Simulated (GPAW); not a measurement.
# Si (Fd-3m) in GPAW: further runs

One crystal, Si, is run at these levels: PBE, PBE0; tasks: single point, relaxation of the atoms.

Everything below comes from runs of GPAW 26.7.0. Logs are shortened: lines on timing, memory, paths and dates and some standing lists are left out, and cuts for length are marked. The log counts tension as positive stress, the text compression.

## Step 1: Starting point

It takes space group Fd-3m (No. 227, cubic). The conventional cell has a = 5.444 Å, b = 5.444 Å, c = 5.444 Å, α = 90.00°, β = 90.00°, γ = 90.00°. Si (site symmetry -43m) is surrounded by 4 Si at 2.36 Å.

## Step 2: Single point, PBE

The input, run.py:

```python
from ase.dft.bandgap import bandgap
from ase.io import read, write
from ase.units import GPa
from gpaw import GPAW, PW

atoms = read('Si.xyz')

calc = GPAW(mode=PW(400),
            xc='PBE',
            kpts={'size': (7, 7, 7), 'gamma': True},
            occupations={'name': 'fermi-dirac', 'width': 0.05},
            nbands=11,
            maxiter=120,
            txt='gpaw.txt')
atoms.calc = calc
energy = atoms.get_potential_energy()
forces = atoms.get_forces()
stress = atoms.get_stress()
calc.write('gs.gpw')
write('result.traj', atoms)
print(f'Energy: {energy:.6f} eV')
print('Forces (eV/A):')
print(forces.round(4))
print('Stress (GPa):', (stress / GPa).round(3))
print('Fermi level:', round(calc.get_fermi_level(), 4), 'eV')
print(f'Gap: {bandgap(calc)[0]:.4f} eV, direct: {bandgap(calc, direct=True)[0]:.4f} eV')
```

The input, Si.xyz:

```xyz
2
Lattice="0.0000000000 2.7218511865 2.7218511865 2.7218511865 0.0000000000 2.7218511865 2.7218511865 2.7218511865 0.0000000000" Properties=species:S:1:pos:R:3 pbc="T T T"
Si     2.7218511865      2.7218511865      2.7218511865
Si     4.0827767798      4.0827767798      4.0827767798
```

Potentials or basis: GPAW PAW data sets (gpaw-data 1.2.1), pw.

Launch:

```sh
> OMP_NUM_THREADS=1 python run.py
```

gpaw.txt:

```text
__  _  _
 | _ |_)|_||  |
 |__||  | ||/\| - 26.7.0

Input parameters:
  mode=PW(ecut=400.0),
  kpts=MonkhorstPack(size=(7, 7, 7), gamma=True),
  maxiter=120,
  nbands=11,
  occupations=Occupations(name='fermi-dirac', width=0.05),
  xc=XC(name='PBE')

Diagonalizing LCAO Hamiltonian
Converting LCAO to pw mode

           Si

       Si

Atoms  # Å, Bohr magnetons
|   | symbol |        x |        y |        z |    initial magnetic moments |
|---|--------|----------|----------|----------|-----------------------------|
| 0 |     Si | 2.721851 | 2.721851 | 2.721851 | ( 0.0000,  0.0000,  0.0000) |
| 1 |     Si | 4.082777 | 4.082777 | 4.082777 | ( 0.0000,  0.0000,  0.0000) |

Unit cell  # Å
| periodic |        x |        y |        z |  lengths |    angles |
|----------|----------|----------|----------|----------|-----------|
|      yes | 0.000000 | 2.721851 | 2.721851 | 3.849279 | 60.000000 |
|      yes | 2.721851 | 0.000000 | 2.721851 | 3.849279 | 60.000000 |
|      yes | 2.721851 | 2.721851 | 0.000000 | 3.849279 | 60.000000 |

Number of symmetries: 24
Symmetry operations  # r_c * U_cc + t_c -> r_c
|    | kind |            matrix            |
|----|------|------------------------------|
|  0 |  E   |  1, 0, 0,  0, 1, 0,  0, 0, 1 |
|  1 |  σ   |  1, 0, 0,  0, 0, 1,  0, 1, 0 |
|  2 |  σ   |  1, 0,-1,  0, 1,-1,  0, 0,-1 |
|  3 |  C3  |  1, 0,-1,  0, 0,-1,  0, 1,-1 |
|  4 |  C3  |  1,-1, 0,  0,-1, 1,  0,-1, 0 |
|  5 |  σ   |  1,-1, 0,  0,-1, 0,  0,-1, 1 |
|  6 |  σ   |  0, 1, 0,  1, 0, 0,  0, 0, 1 |
|  7 |  C3  |  0, 1, 0,  0, 0, 1,  1, 0, 0 |
|  8 |  C2  |  0, 1,-1,  1, 0,-1,  0, 0,-1 |
|  9 |  S4  |  0, 1,-1,  0, 0,-1,  1, 0,-1 |
| 10 |  C3  |  0, 0, 1,  1, 0, 0,  0, 1, 0 |
| 11 |  σ   |  0, 0, 1,  0, 1, 0,  1, 0, 0 |
| 12 |  S4  |  0, 0,-1,  1, 0,-1,  0, 1,-1 |
| 13 |  C3  |  0, 0,-1,  0, 1,-1,  1, 0,-1 |
| 14 |  S4  |  0,-1, 1,  1,-1, 0,  0,-1, 0 |
| 15 |  C2  |  0,-1, 1,  0,-1, 0,  1,-1, 0 |
| 16 |  C3  |  0,-1, 0,  1,-1, 0,  0,-1, 1 |
| 17 |  S4  |  0,-1, 0,  0,-1, 1,  1,-1, 0 |
| 18 |  S4  | -1, 1, 0, -1, 0, 1, -1, 0, 0 |
| 19 |  C3  | -1, 1, 0, -1, 0, 0, -1, 0, 1 |
| 20 |  C3  | -1, 0, 1, -1, 1, 0, -1, 0, 0 |
| 21 |  S4  | -1, 0, 1, -1, 0, 0, -1, 1, 0 |
| 22 |  σ   | -1, 0, 0, -1, 1, 0, -1, 0, 1 |
| 23 |  C2  | -1, 0, 0, -1, 0, 1, -1, 1, 0 |

BZ-sampling:
  Number of BZ points: 343
  Number of IBZ points: 20

  Monkhorst-Pack size: [7, 7, 7]
  Monkhorst-Pack shift: [0, 0, 0]

K-points  # in reciprocal-cell coordinates
|     |                                coordinates |     weight |
|-----|--------------------------------------------|------------|
|   0 | (  0.00000000,   0.00000000,   0.00000000) | 0.00291545 |
|   1 | (  0.14285714,   0.14285714,   0.00000000) | 0.01749271 |
|   2 | (  0.14285714,   0.14285714,   0.14285714) | 0.02332362 |
|   3 | (  0.28571429,   0.14285714,   0.14285714) | 0.03498542 |
|   4 | (  0.28571429,   0.28571429,   0.00000000) | 0.01749271 |
|   5 | (  0.28571429,   0.28571429,   0.14285714) | 0.06997085 |
|   6 | (  0.28571429,   0.28571429,   0.28571429) | 0.02332362 |
|   7 | (  0.42857143,  -0.28571429,  -0.28571429) | 0.03498542 |
|   8 | (  0.42857143,   0.28571429,  -0.42857143) | 0.13994169 |
|   9 | (  0.42857143,   0.28571429,  -0.28571429) | 0.06997085 |
| ... |                                            |            |
|  19 | (  0.42857143,   0.42857143,   0.42857143) | 0.02332362 |

Plane wave coefficients: 748
Cutoff: 400.0 eV

Spin-components: 1 (collinear spins)
Bands:           11
Projectors:      10
Spin-degeneracy: 2
Datatype:        complex128

Parallelization:
  kpt:    1
  domain: 1
  band:   1

Density:
  Valence electrons: 8.0
  Components: 1
  Grid points: [18 18 18]
  Charge: 0.0  # |e|

Potential:
  Grid points: [18 18 18]

species:
  Si:
    name:    Silicon
    Z:       14.0
    valence: 4
    core:    10
    charge:  0.0  # [|e|]
    compensation charges:
      type: gauss
      rc: 0.33  # [Å]
      lmax: 2
    cutoffs:
      filter: 1.86  # [Å]
      core: 2.06  # [Å]
    projectors
    | kind |    occ | energy [eV] | rcut [Å] |
    |------|--------|-------------|----------|
    |   3s |  2.000 |     -10.812 |    1.058 |
    |   3p |  2.000 |      -4.081 |    1.058 |
    |    s |        |      16.399 |    1.058 |
    |    p |        |      23.130 |    1.058 |
    |    d |        |       0.000 |    1.058 |

    Using partial waves for Si as LCAO basis

Reference energy: -15772.688500  # eV

eigensolver:
  PPCG
  Converge bands: occupied
  niter=2

density mixing:
  MSR1-Mixer
  Pratt-step length: 0.05
  Maximum mixing coefficient: 0.75
  Old densities: 10
  SVD Regularization: 0.005
  Good broyden scale: 1.0
  Trust region scale: 1.0
  Backstep threshold: 4.0
  History deletion threshold: 6.0
  Fourier metric: weight=20.0, sigma=0.015

occupation numbers:
  Fermi-Dirac:
    width: 0.0500  # eV

poisson solver:
  ecut: 3200.0  # eV

xc functional:
  name: PBE with 2 nearest neighbor stencil

convergence criteria:
- Maximum [total energy] change in last 3 cyles: 0.0005 eV / valence electron
- Maximum integral of absolute [dens]ity change: 0.0001 electrons / valence electron
- Maximum integral of absolute [eigenst]ate change: 4e-08 eV^2 / valence electron
maximum number of iterations: 120

SCF iterations
|iter     | |      energy | eigst |  dens |
|---------|-|-------------|-------|-------|
|iter:   1| |  -10.879523 | -0.09 |       |
|iter:   2| |  -10.870143 | -2.55 | -0.81 |
|iter:   3| |  -10.785996 | -2.25 | -0.83 |
|iter:   4| |  -10.785763 | -3.18 | -1.45 |
|iter:   5| |  -10.785882c| -5.07 | -2.34 |
|iter:   6| |  -10.785888c| -6.68 | -3.29 |
|iter:   7| |  -10.785890c| -7.60c| -3.71 |
|iter:   8| |  -10.785890c| -8.33c| -4.89c|

Converged in 8 steps
Energy contributions relative to reference atoms: (reference = -15772.688500)

Energy contributions:
  Kinetic:          14.867503
  Coulomb:         -13.099293
  Zero:             -0.024112
  External:          0.000000
  Xc:              -12.529963
  Entropy:          -0.000050
  Spinorbit:         0.000000
  ----------------------------
  Free energy:     -10.785915
  Extrapolated:    -10.785890

dipole moment: (3.542435, 3.542435, 3.542435)  # |e|*Ang

Fermi level: 5.521
Eigenvalues  # (at kpt = [0.000, 0.000, 0.000])
| band index |      eig [eV] | occ [0-2] |
|------------|---------------|-----------|
|          0 |        -6.670 |     2.000 |
|          1 |         5.247 |     1.992 |
|          2 |         5.247 |     1.992 |
|          3 |         5.247 |     1.992 |
|          4 |         7.802 |     0.000 |
|          5 |         7.802 |     0.000 |
|          6 |         7.802 |     0.000 |
|          7 |         8.526 |     0.000 |
|          8 |        12.961 |     0.000 |
|          9 |        12.961 |     0.000 |
|         10 |        13.202 |     0.000 |

Gap: 0.582 eV
Transition (v -> c):
  (s=0, k=0, n=3, [0.00, 0.00, 0.00]) -> (s=0, k=16, n=4, [0.43, 0.43, 0.00])
Direct/indirect transitions are different
Direct gap: 2.554 eV
Transition at: (s=0, k=0, n=3, [0.00, 0.00, 0.00])

Forces  # eV/Ang
|       x |        y |        z |
|---------|----------|----------|
| 0.00000 |  0.00000 |  0.00000 |  # Si   0
| 0.00000 | -0.00000 | -0.00000 |  # Si   1

Stress tensor  # eV/Ang^3
|         x |         y |         z |
|-----------|-----------|-----------|
| -0.010132 | -0.000000 |  0.000000 |
| -0.000000 | -0.010132 |  0.000000 |
|  0.000000 |  0.000000 | -0.010132 |

# Writing to gs.gpw (mode='')
```

Wall time 4.4 s (1 thread of AMD EPYC 7B13 (Zen 3), shared host); peak memory 0.13 GiB.

These settings aren't checked as converged: the numbers below hold their error.

What came out:

```yaml
Free_energy: -10.7859 eV
Pressure: 1.6 GPa
Band_gap_on_the_k_mesh: 0.58 eV, indirect (least direct gap 2.55 eV)
```

Caveat: the cutoff is short for stress and forces, so pressures can be off by a GPa or more; an odd mesh through Γ misses points on the zone boundary, where band edges often lie.

## Step 3: Single point, PBE0

The input, run.py:

```python
from ase import Atoms
from ase.dft.bandgap import bandgap
from ase.io import write
from ase.parallel import parprint
from gpaw import GPAW, PW

atoms = Atoms(['Si', 'Si'],
              cell=[[0.0, 2.7218511865, 2.7218511865],
                    [2.7218511865, 0.0, 2.7218511865],
                    [2.7218511865, 2.7218511865, 0.0]],
              scaled_positions=[[0.5, 0.5, 0.5],
                                [0.75, 0.75, 0.75]],
              pbc=True)

calc = GPAW(mode=PW(450),
            xc='PBE0',
            kpts={'size': (6, 6, 6), 'gamma': True},
            occupations={'name': 'fermi-dirac', 'width': 0.05},
            nbands=9,
            convergence={'density': 1e-05, 'energy': 1e-05},
            maxiter=60,
            txt='gpaw.txt')
atoms.calc = calc
energy = atoms.get_potential_energy()
forces = atoms.get_forces()
calc.write('gs.gpw')
write('result.traj', atoms)
parprint(f'Energy: {energy:.6f} eV')
parprint('Forces (eV/A):')
parprint(forces.round(4))
parprint('Fermi level:', round(calc.get_fermi_level(), 4), 'eV')
parprint(f'Gap: {bandgap(calc)[0]:.4f} eV, direct: {bandgap(calc, direct=True)[0]:.4f} eV')
```

Potentials or basis: GPAW PAW data sets (gpaw-data 1.2.1), pw.

Launch:

```sh
> OMP_NUM_THREADS=1 mpirun -n 4 gpaw python run.py
```

gpaw.txt:

```text
__  _  _
 | _ |_)|_||  |
 |__||  | ||/\| - 26.7.0

Input parameters:
  mode=PW(ecut=450.00000000000006),
  convergence={'density': 1e-05, 'energy': 1e-05},
  kpts=MonkhorstPack(size=(6, 6, 6), gamma=True),
  maxiter=60,
  nbands=9,
  occupations=Occupations(name='fermi-dirac', width=0.05),
  xc=XC(name='PBE0')

Diagonalizing LCAO Hamiltonian
Converting LCAO to pw mode

           Si

       Si

Atoms  # Å, Bohr magnetons
|   | symbol |        x |        y |        z |    initial magnetic moments |
|---|--------|----------|----------|----------|-----------------------------|
| 0 |     Si | 2.721851 | 2.721851 | 2.721851 | ( 0.0000,  0.0000,  0.0000) |
| 1 |     Si | 4.082777 | 4.082777 | 4.082777 | ( 0.0000,  0.0000,  0.0000) |

Unit cell  # Å
| periodic |        x |        y |        z |  lengths |    angles |
|----------|----------|----------|----------|----------|-----------|
|      yes | 0.000000 | 2.721851 | 2.721851 | 3.849279 | 60.000000 |
|      yes | 2.721851 | 0.000000 | 2.721851 | 3.849279 | 60.000000 |
|      yes | 2.721851 | 2.721851 | 0.000000 | 3.849279 | 60.000000 |

Number of symmetries: 24
Symmetry operations  # r_c * U_cc + t_c -> r_c
|    | kind |            matrix            |
|----|------|------------------------------|
|  0 |  E   |  1, 0, 0,  0, 1, 0,  0, 0, 1 |
|  1 |  σ   |  1, 0, 0,  0, 0, 1,  0, 1, 0 |
|  2 |  σ   |  1, 0,-1,  0, 1,-1,  0, 0,-1 |
|  3 |  C3  |  1, 0,-1,  0, 0,-1,  0, 1,-1 |
|  4 |  C3  |  1,-1, 0,  0,-1, 1,  0,-1, 0 |
|  5 |  σ   |  1,-1, 0,  0,-1, 0,  0,-1, 1 |
|  6 |  σ   |  0, 1, 0,  1, 0, 0,  0, 0, 1 |
|  7 |  C3  |  0, 1, 0,  0, 0, 1,  1, 0, 0 |
|  8 |  C2  |  0, 1,-1,  1, 0,-1,  0, 0,-1 |
|  9 |  S4  |  0, 1,-1,  0, 0,-1,  1, 0,-1 |
| 10 |  C3  |  0, 0, 1,  1, 0, 0,  0, 1, 0 |
| 11 |  σ   |  0, 0, 1,  0, 1, 0,  1, 0, 0 |
| 12 |  S4  |  0, 0,-1,  1, 0,-1,  0, 1,-1 |
| 13 |  C3  |  0, 0,-1,  0, 1,-1,  1, 0,-1 |
| 14 |  S4  |  0,-1, 1,  1,-1, 0,  0,-1, 0 |
| 15 |  C2  |  0,-1, 1,  0,-1, 0,  1,-1, 0 |
| 16 |  C3  |  0,-1, 0,  1,-1, 0,  0,-1, 1 |
| 17 |  S4  |  0,-1, 0,  0,-1, 1,  1,-1, 0 |
| 18 |  S4  | -1, 1, 0, -1, 0, 1, -1, 0, 0 |
| 19 |  C3  | -1, 1, 0, -1, 0, 0, -1, 0, 1 |
| 20 |  C3  | -1, 0, 1, -1, 1, 0, -1, 0, 0 |
| 21 |  S4  | -1, 0, 1, -1, 0, 0, -1, 1, 0 |
| 22 |  σ   | -1, 0, 0, -1, 1, 0, -1, 0, 1 |
| 23 |  C2  | -1, 0, 0, -1, 0, 1, -1, 1, 0 |

BZ-sampling:
  Number of BZ points: 216
  Number of IBZ points: 16

  Monkhorst-Pack size: [6, 6, 6]
  Monkhorst-Pack shift: [0.08333333333333333, 0.08333333333333333, 0.08333333333333333]

K-points  # in reciprocal-cell coordinates
|     |                                coordinates |     weight |
|-----|--------------------------------------------|------------|
|   0 | (  0.00000000,   0.00000000,   0.00000000) | 0.00462963 |
|   1 | (  0.16666667,   0.16666667,   0.00000000) | 0.02777778 |
|   2 | (  0.16666667,   0.16666667,   0.16666667) | 0.03703704 |
|   3 | (  0.33333333,   0.16666667,   0.16666667) | 0.05555556 |
|   4 | (  0.33333333,   0.33333333,  -0.33333333) | 0.05555556 |
|   5 | (  0.33333333,   0.33333333,   0.00000000) | 0.02777778 |
|   6 | (  0.33333333,   0.33333333,   0.16666667) | 0.11111111 |
|   7 | (  0.33333333,   0.33333333,   0.33333333) | 0.03703704 |
|   8 | (  0.50000000,   0.33333333,  -0.33333333) | 0.11111111 |
|   9 | (  0.50000000,   0.33333333,  -0.16666667) | 0.05555556 |
| ... |                                            |            |
|  15 | (  0.50000000,   0.50000000,   0.50000000) | 0.01851852 |

Plane wave coefficients: 893
Cutoff: 450.00000000000006 eV

Spin-components: 1 (collinear spins)
Bands:           9
Projectors:      10
Spin-degeneracy: 2
Datatype:        complex128

Parallelization:
  kpt:    4
  domain: 1
  band:   1

Density:
  Valence electrons: 8.0
  Components: 1
  Grid points: [20 20 20]
  Charge: 0.0  # |e|

Potential:
  Grid points: [20 20 20]

species:
  Si:
    name:    Silicon
    Z:       14.0
    valence: 4
    core:    10
    charge:  0.0  # [|e|]
    compensation charges:
      type: gauss
      rc: 0.33  # [Å]
      lmax: 2
    cutoffs:
      filter: 1.86  # [Å]
      core: 2.06  # [Å]
    projectors
    | kind |    occ | energy [eV] | rcut [Å] |
    |------|--------|-------------|----------|
    |   3s |  2.000 |     -10.812 |    1.058 |
    |   3p |  2.000 |      -4.081 |    1.058 |
    |    s |        |      16.399 |    1.058 |
    |    p |        |      23.130 |    1.058 |
    |    d |        |       0.000 |    1.058 |

    Using partial waves for Si as LCAO basis

Reference energy: -15772.688500  # eV

eigensolver:
  PPCG
  Converge bands: occupied
  niter=2

density mixing:
  MSR1-Mixer
  Pratt-step length: 0.05
  Maximum mixing coefficient: 0.75
  Old densities: 10
  SVD Regularization: 0.005
  Good broyden scale: 1.0
  Trust region scale: 1.0
  Backstep threshold: 4.0
  History deletion threshold: 6.0
  Fourier metric: weight=20.0, sigma=0.015

occupation numbers:
  Fermi-Dirac:
    width: 0.0500  # eV

poisson solver:
  ecut: 3600.0000000000005  # eV

xc functional:
  name: HYB_GGA_XC_PBEH with 2 nearest neighbor stencil

convergence criteria:
- Maximum integral of absolute [dens]ity change: 1e-05 electrons / valence electron
- Maximum [total energy] change in last 3 cyles: 1e-05 eV / valence electron
- Maximum integral of absolute [eigenst]ate change: 4e-08 eV^2 / valence electron
maximum number of iterations: 60

IBZ(<points: 16, symmetries: 24>)
Occupied bands: 4
SCF iterations
|iter     | |      energy | eigst |  dens |
|---------|-|-------------|-------|-------|
|iter:   1| | -288.959862 | +0.09 |       |
|iter:   2| |  -12.306911 | -0.99 | -0.75 |
|iter:   3| |  -12.286317 | -2.31 | -0.77 |
|iter:   4| |  -12.239640 | -2.65 | -1.01 |
|iter:   5| |  -12.078738 | -2.03 | -1.01 |
|iter:   6| |  -12.085141 | -3.21 | -2.55 |
|iter:   7| |  -12.085146 | -5.07 | -2.45 |
|iter:   8| |  -12.085153c| -6.23 | -3.58 |
|iter:   9| |  -12.085149c| -6.47 | -3.38 |
|iter:  10| |  -12.085149c| -7.44c| -4.44 |
|iter:  11| |  -12.085149c| -9.42c| -4.45 |
|iter:  12| |  -12.085149c| -9.42c| -4.71 |
|iter:  13| |  -12.085149c|-10.70c| -6.37c|

Converged in 13 steps
Energy contributions relative to reference atoms: (reference = -15772.688500)

Energy contributions:
  Kinetic:          10.557938
  Coulomb:          -8.903561
  Zero:             -0.063027
  External:          0.000000
  Xc:              264.250697
  Entropy:          -0.000000
  Spinorbit:         0.000000
  Hybrid_Xc_Cc:      -260.049515
  Hybrid_Xc_Vc:        -3.489278
  Hybrid_Xc_Vv:       -14.388402
  ----------------------------
  Free energy:     -12.085149
  Extrapolated:    -12.085149

dipole moment: (3.560352, 3.560352, 3.560352)  # |e|*Ang

Fermi level: 5.516
Eigenvalues  # (at kpt = [0.000, 0.000, 0.000])
| band index |      eig [eV] | occ [0-2] |
|------------|---------------|-----------|
|          0 |        -8.781 |     2.000 |
|          1 |         4.568 |     2.000 |
|          2 |         4.568 |     2.000 |
|          3 |         4.568 |     2.000 |
|          4 |         8.540 |     0.000 |
|          5 |         8.540 |     0.000 |
|          6 |         8.540 |     0.000 |
|          7 |         9.448 |     0.000 |
|          8 |        14.038 |     0.000 |

Gap: 1.952 eV
Transition (v -> c):
  (s=0, k=0, n=3, [0.00, 0.00, 0.00]) -> (s=0, k=12, n=4, [0.50, 0.50, 0.00])
Direct/indirect transitions are different
Direct gap: 3.971 eV
Transition at: (s=0, k=0, n=3, [0.00, 0.00, 0.00])

Forces  # eV/Ang
|        x |        y |        z |
|----------|----------|----------|
| -0.00000 |  0.00000 | -0.00000 |  # Si   0
|  0.00000 | -0.00000 | -0.00000 |  # Si   1

# Writing to gs.gpw (mode='')
```

Wall time 5.7 min (4 MPI ranks of Intel Xeon 6975P-C (Granite Rapids), shared host); peak memory 0.21 GiB.

What came out:

| Quantity | Value |
| --- | --- |
| Free energy | -12.0851 eV |
| Band gap on the k mesh | 1.95 eV, indirect (least direct gap 3.97 eV) |

Levels at points of the mesh, in eV from the valence-band top:
```csv
k point,band 2,band 3,band 4,band 5
"(0.00, 0.00, 0.00)",0.00,0.00,0.00,3.97
"(0.50, 0.50, 0.00)",-8.75,-3.17,-3.17,1.95
"(0.50, 0.50, 0.50)",-7.79,-1.33,-1.33,2.86
```

Caveat: the PAW data sets were made with another functional, which shifts forces and pressure a little.

## Step 4: Relaxation of the atoms, PBE (strain = 0.02)

The input, run.py:

```python
from ase.io import read, write
from ase.optimize import BFGS
from gpaw import GPAW, PW

atoms = read('Si.xyz')

calc = GPAW(mode=PW(600),
            xc='PBE',
            kpts={'size': (8, 8, 8), 'gamma': True},
            occupations={'name': 'fermi-dirac', 'width': 0.05},
            nbands=11,
            convergence={'density': 1e-05, 'forces': 0.0001},
            maxiter=150,
            txt='gpaw.txt')
atoms.calc = calc
opt = BFGS(atoms, trajectory='relax.traj', logfile='-')
done = opt.run(fmax=0.02, steps=60)
calc.write('gs.gpw')
write('result.traj', atoms)
print('Converged:', done)
print('Cell:', atoms.cell.cellpar().round(4))
print('Volume:', round(atoms.get_volume(), 4))
print(atoms.get_scaled_positions().round(5))
```

The input, Si.xyz:

```xyz
2
Lattice="0.0000000000 2.7218511865 2.7218511865 2.7762882102 0.0000000000 2.7218511865 2.7762882102 2.7218511865 0.0000000000" Properties=species:S:1:pos:R:3 pbc="T T T"
Si     2.7762882102      2.7218511865      2.7218511865
Si     4.1644323153      4.0827767798      4.0827767798
```

Launch:

```sh
> OMP_NUM_THREADS=1 python run.py
```

It took 20 s on 1 thread of Arm Neoverse V1, shared host; peak memory 0.16 GiB.

The run converged. Its results:

```
Free energy            : -10.7927 eV
Band gap on the k mesh : 0.55 eV, indirect (least direct gap 2.48 eV)
```

Final structure:
```cif
data_structure
_symmetry_space_group_name_H-M 'P 1'
_symmetry_Int_Tables_number 1
_cell_length_a 3.8493
_cell_length_b 3.8880
_cell_length_c 3.8880
_cell_angle_alpha 59.343
_cell_angle_beta 60.329
_cell_angle_gamma 60.329
_cell_volume 41.14
loop_
_atom_site_label
_atom_site_type_symbol
_atom_site_fract_x
_atom_site_fract_y
_atom_site_fract_z
_atom_site_occupancy
Si1 Si 0.50000 0.50000 0.50000 1
Si2 Si 0.75000 0.75000 0.75000 1
```

Levels at points of the mesh, in eV from the valence-band top:
| k point | band 1 | band 2 | band 3 | band 4 | band 5 | band 6 | band 7 |
| --- | --- | --- | --- | --- | --- | --- | --- |
| (0.00, 0.00, 0.00) | -11.83 | -0.14 | 0.00 | 0.00 | 2.48 | 2.48 | 2.55 |
| (0.00, 0.50, 0.50) | -7.86 | -7.86 | -2.73 | -2.73 | 0.82 | 0.82 | 9.84 |
| (0.50, 0.50, 0.00) | -7.74 | -7.74 | -2.88 | -2.88 | 0.66 | 0.66 | 9.77 |
| (0.50, 0.50, 0.50) | -9.56 | -6.90 | -1.32 | -1.13 | 1.38 | 3.24 | 3.37 |

Caveat: the density grid can change from cell to cell, which puts small steps into energies and stress; the relaxation stopped at its first step, so nothing moved; the real-space grid changes only in steps as the cell moves.
